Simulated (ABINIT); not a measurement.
Crystal: ZrO2.

```
Zr O
1.0
     3.59610    0.00000    0.00000
     0.00000    3.59610    0.00000
     0.00000    0.00000    5.17700
Zr O
2 4
Direct
  0.50000 0.50000 0.50000
  0.00000 0.00000 0.00000
  0.50000 0.00000 0.79700
  0.50000 0.00000 0.29700
  0.00000 0.50000 0.70300
  0.00000 0.50000 0.20300
```

Base run:

```yaml
Program: ABINIT 10.8.3 (patched build)
Functional: RPBE
Potentials_or_basis: JTH PAW PBE v2.0
Cutoff: 626 eV
k_mesh: 7 × 7 × 5
Occupations: fermi-dirac, width 0.05 eV
Spin: no spin polarisation
```

Its results: band gap on the k mesh 4.05 eV, indirect (least direct gap 4.16 eV); pressure 9.1 GPa; largest force 0.055 eV/Å.

After a change of settings the same cell gave: band gap on the k mesh 3.95 eV, indirect (least direct gap 4.06 eV); pressure -2.5 GPa; largest force 0.063 eV/Å. Which change was it?
A. functional from RPBE to LDA; potentials or basis from JTH PAW PBE v2.0 to JTH PAW LDA v2.0
B. functional from RPBE to HCTH407
C. functional from RPBE to PBEsol; k mesh from 7 × 7 × 5 to 6 × 6 × 4

C.

Caveats: the PAW data sets were made with another functional, which shifts forces and pressure a little.

Runs at the PBE level aren't shown here.

Wall-clock times with 6 atoms in the input: PBEsol single point, 68 s; HCTH407 band structure, 2.8 min; LDA band structure, 2.9 min; RPBE band structure, 3.1 min. They ran on one thread of Arm Neoverse V2. Launch command: `abinit run.abi > log 2>&1`. This isn't a like-for-like benchmark. The hosts were shared, so the times are rough.
